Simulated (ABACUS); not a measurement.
Runs of ABACUS 3.10.1 on MgSe. Symmetry: F-43m, No. 216, cubic system. The conventional cell has a = 5.938 Å, b = 5.938 Å, c = 5.938 Å, α = 90.00°, β = 90.00°, γ = 90.00°. Se (site symmetry -43m) is surrounded by 4 Mg at 2.57 Å. Around Mg (site symmetry -43m) lie 4 Se at 2.57 Å. The cell comes from a database or a generator and needn't be the stable form of this composition.

```csv
task,level,cell,k mesh,cutoff (eV),symmetry key,optimiser,force threshold,max steps,cell moves,gap on the mesh (eV),pressure (GPa),V0 of scaled cells (Å³/atom),B0 (GPa)
single point,r2SCAN,as given,5 × 5 × 5,1374,1,-,-,-,-,3.25,0.7,-,-
relaxation of cell and atoms,r2SCAN,relaxed,5 × 5 × 5,1374,1,ASE BFGS,0.03 eV/Å,60,yes,3.19,0.0,-,-
equation of state,PBEsol,as given,6 × 6 × 6,1184,1,-,-,-,-,-,-,26.53,47
equation of state,LDA,as given,6 × 6 × 6,1184,1,-,-,-,-,-,-,(b),(a)
```

Alike in all rows: potentials or basis SG15 ONCV 1.2 PBE, plane waves; no spin polarisation; smearing fermi-dirac 0.05 eV.

Q: Estimate the missing entries.

A: (a) 50; (b) 25.74.

Caveats: the potentials were made for another functional, which shifts forces and pressure.

A k mesh can miss the band edges, and the runs leave out spin-orbit coupling on Se.

Wall time of the runs with 2 atoms in the input, where recorded: r2SCAN band structure, 28 s; r2SCAN cell relaxation, 58 s. They ran on 4 MPI ranks of Intel Xeon Platinum 8488C (Sapphire Rapids). This isn't a like-for-like benchmark. The hosts were shared with other jobs.
